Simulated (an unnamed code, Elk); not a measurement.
Files that Elk wrote for LiPd, in atomic units. Computed with Elk 11.2.3 with local patches, DFT, PBE, all-electron APW+lo, Dirac cores, scalar-relativistic bands.

```xyz
2
Lattice="2.7670 0.0000 0.0000 -1.3835 2.3963 0.0000 0.0000 0.0000 4.1490" Properties=species:S:1:pos:R:3 pbc="T T T"
Li    1.3835    0.7988    0.0000
Pd    0.0000    0.0000    2.0745
```

The cell is COD entry 1540314, as deposited and not checked against the literature; nothing was relaxed.

Numerical set-up: a Γ-centred 12×12×7 k mesh, Fermi–Dirac smearing of 0.0816 eV, R·Kmax = 8 on the mean sphere radius, lmax = 10, no spin polarisation; the unnamed code's LAPW agrees with Elk's plain run of this crystal in finding no gap (where the two part, Elk's levels and gaps are left out).

Spin polarisation is left out, and whether a magnetic state lies lower isn't shown here.

EFG.OUT

```
(electric field gradient tensor is in Cartesian coordinates)
Species :    1 (Li), atom :    1
 EFG tensor :
 -0.1120662683E-01  0.5287796866E-11 -0.1574644099E-16
  0.5287796866E-11 -0.1120662682E-01 -0.1521215232E-15
 -0.1574644099E-16 -0.1521215232E-15  0.2241325364E-01
 trace :   0.5551115123E-16
 eigenvalues :
 -0.1120662683E-01 -0.1120662682E-01  0.2241325364E-01
Species :    2 (Pd), atom :    1
 EFG tensor :
  0.4999525614      0.1318144004E-11  0.8944269740E-16
  0.1318144004E-11  0.4999525614     -0.2511775373E-17
  0.8944269740E-16 -0.2511775373E-17 -0.9999051228    
 trace :   0.4773959006E-14
 eigenvalues :
 -0.9999051228      0.4999525614      0.4999525614
```

EVALCORE.OUT

```
Species :    1 (Li), atom :    1
Species :    2 (Pd), atom :    1
 n =  1, l =  0, k =  1 :   -887.3510732    
 n =  2, l =  0, k =  1 :   -129.3087621    
 n =  2, l =  1, k =  1 :   -119.9205807    
 n =  2, l =  1, k =  2 :   -114.0624766    
 n =  3, l =  0, k =  1 :   -23.10124651    
 n =  3, l =  1, k =  1 :   -19.39656189    
 n =  3, l =  1, k =  2 :   -18.37533404    
 n =  3, l =  2, k =  2 :   -11.81840732    
 n =  3, l =  2, k =  3 :   -11.61475647
```

LINENGY.OUT

```
Species : 1 (Li), atom : 1
 APW functions :
  l = 0, energy derivative = 0 :   0.1500000000    
  l = 1, energy derivative = 0 :   0.1500000000    
  l = 2, energy derivative = 0 :   0.1500000000    
  l = 3, energy derivative = 0 :   0.1500000000    
  l = 4, energy derivative = 0 :   0.1500000000    
  l = 5, energy derivative = 0 :   0.1500000000    
  l = 6, energy derivative = 0 :   0.1500000000    
  l = 7, energy derivative = 0 :   0.1500000000    
  l = 8, energy derivative = 0 :   0.1500000000    
  l = 9, energy derivative = 0 :   0.1500000000    
  l = 10, energy derivative = 0 :   0.1500000000    
 local-orbital functions :
  l.o. = 1, l = 0, energy derivative = 0 :   0.1500000000    
  l.o. = 1, l = 0, energy derivative = 1 :   0.1500000000    
  l.o. = 2, l = 1, energy derivative = 0 :   0.1500000000    
  l.o. = 2, l = 1, energy derivative = 1 :   0.1500000000    
  l.o. = 3, l = 0, energy derivative = 0 :   0.1500000000    
  l.o. = 3, l = 0, energy derivative = 0 :   -1.444525956    
  l.o. = 4, l = 0, energy derivative = 0 :   0.1500000000    
  l.o. = 4, l = 0, energy derivative = 1 :   0.1500000000    
  l.o. = 4, l = 0, energy derivative = 2 :   0.1500000000    
  l.o. = 5, l = 1, energy derivative = 0 :   0.1500000000    
  l.o. = 5, l = 1, energy derivative = 1 :   0.1500000000    
  l.o. = 5, l = 1, energy derivative = 2 :   0.1500000000    
Species : 2 (Pd), atom : 1
 APW functions :
  l = 0, energy derivative = 0 :   0.1500000000    
  l = 1, energy derivative = 0 :   0.1500000000    
  l = 2, energy derivative = 0 :   0.1500000000    
  l = 3, energy derivative = 0 :   0.1500000000    
  l = 4, energy derivative = 0 :   0.1500000000    
  l = 5, energy derivative = 0 :   0.1500000000    
  l = 6, energy derivative = 0 :   0.1500000000    
  l = 7, energy derivative = 0 :   0.1500000000    
  l = 8, energy derivative = 0 :   0.1500000000    
  l = 9, energy derivative = 0 :   0.1500000000    
  l = 10, energy derivative = 0 :   0.1500000000    
 local-orbital functions :
  l.o. = 1, l = 0, energy derivative = 0 :   0.1500000000    
  l.o. = 1, l = 0, energy derivative = 1 :   0.1500000000    
  l.o. = 2, l = 1, energy derivative = 0 :   0.1500000000    
  l.o. = 2, l = 1, energy derivative = 1 :   0.1500000000    
  l.o. = 3, l = 2, energy derivative = 0 :   0.1500000000    
  l.o. = 3, l = 2, energy derivative = 1 :   0.1500000000    
  l.o. = 4, l = 0, energy derivative = 0 :   0.1500000000    
  l.o. = 4, l = 0, energy derivative = 0 :   -2.864749914    
  l.o. = 5, l = 1, energy derivative = 0 :   0.1500000000    
  l.o. = 5, l = 1, energy derivative = 0 :   -1.604701128    
  l.o. = 6, l = 2, energy derivative = 0 :   0.1500000000    
  l.o. = 6, l = 2, energy derivative = 0 :   0.1963512425
```

Problem. Convert the first atom's largest eigenvalue in EFG.OUT to Vzz in SI units.

Solution. Elk prints second derivatives of an electron's potential energy, so Vzz = −(0.0224) × 9.7174×10²¹ V/m² = -0.22×10²¹ V/m².

Wall-clock times with 2 atoms in the input: unnamed code, 89 s on one thread of Arm Neoverse N1. The hosts were shared, so the times are rough. The unnamed code was a development build.
